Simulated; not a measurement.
# What moves the gap on the k mesh of TlI?

```
CELL_PARAMETERS angstrom
4.23821 0.00000 0.00000
0.00000 4.23821 0.00000
0.00000 0.00000 4.23821
ATOMIC_POSITIONS crystal
Tl 0.00000 0.00000 0.00000
I 0.50000 0.50000 0.50000
```

Atom numbers follow the list: Tl1, I2.

Structure from Materials Project entry mp-23197 (possibly hypothetical), not relaxed further.

These are results of DFT, PBE, all-electron LAPW, scalar-relativistic, not measurements.

Sampling and basis: a Γ-centred 6×6×6 k mesh, Fermi–Dirac smearing of 0.01 eV, basis error target 0.5 meV/atom, no spin polarisation.

Spin–orbit coupling is off unless a change turns it on.

Spin–orbit coupling changes the gaps of such heavy atoms strongly.

In this reference run the gap on the k mesh is 1.71 eV. Each change below is made alone, on the same k mesh, with fractional coordinates held unless an atom is moved; x, y and z are the Cartesian axes.

One change shifts the gap on the k mesh by -0.10 eV. Which?
A. functional r2scan
B. volume scaled by 1.025
C. functional lda
D. no relativity
E. volume scaled by 1.05
F. functional pbesol

F. The others give: volume scaled by 1.05, +0.15 eV; no relativity, -1.53 eV; functional r2scan, +0.35 eV; volume scaled by 1.025, +0.08 eV; functional lda, -0.15 eV.

Time and hardware: 7 timed runs behind this (inputs of 2 atoms) took 5.8 to 13 s of wall time each (median 9.5 s), on one thread (processor not recorded). The program was a development build.
